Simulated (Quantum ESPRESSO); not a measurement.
Crystal: ScAs.

```
As Sc
1.0
     0.00000    2.73200    2.73200
     2.73200    0.00000    2.73200
     2.73200    2.73200    0.00000
As Sc
1 1
Direct
  0.50000 0.50000 0.50000
  0.00000 0.00000 0.00000
```

| Quantity | Value |
| --- | --- |
| Program | Quantum ESPRESSO 7.5 |
| Task | phonons |
| Functional | rPW86PBE |
| Dispersion | rVV10 |
| Potentials or basis | SSSP 1.3 efficiency PBE |
| Cutoff | 816 eV |
| Density cutoff | 5987 eV |
| k mesh | 8 × 8 × 8 |
| Occupations | gaussian, width 0.136 eV |
| Spin | no spin polarisation |
| rVV10 parameter b | 6.3 |
| Mixing beta | 0.5 |
| Most SCF iterations | 120 |
| SCF threshold | 4e-10 Ry |

At Γ the optical frequencies are 242 242 242 cm⁻¹, at a pressure of 2.9 GPa.

Question: How do the modes respond when the cell is scaled evenly, at fixed shape?

Answer: The highest mode has a Grüneisen parameter of 1.97 and moves by +5.0 cm⁻¹ per GPa. None of the listed modes softens on compression. The pressures give a bulk modulus of about 95 GPa.

Frequencies at 99 % and 101 % of the volume (pressures 3.9 and 2.0 GPa), ions relaxed:
```csv
mode,99 % (cm⁻¹),101 % (cm⁻¹),Grüneisen parameter
4,246.4,236.9,1.97
5,246.4,236.9,1.97
6,246.4,236.9,1.97
```

Modes are matched by their order; those that don't vary smoothly over the three volumes are left out.

Caveat: the potentials were made for another functional, which shifts forces and pressure; pairwise dispersion overbinds metals, which lowers pressure and volume.

Run time: the Quantum ESPRESSO run behind this needed 15 min on one thread of Arm Neoverse V1. The host was shared with other jobs, which can slow a run.
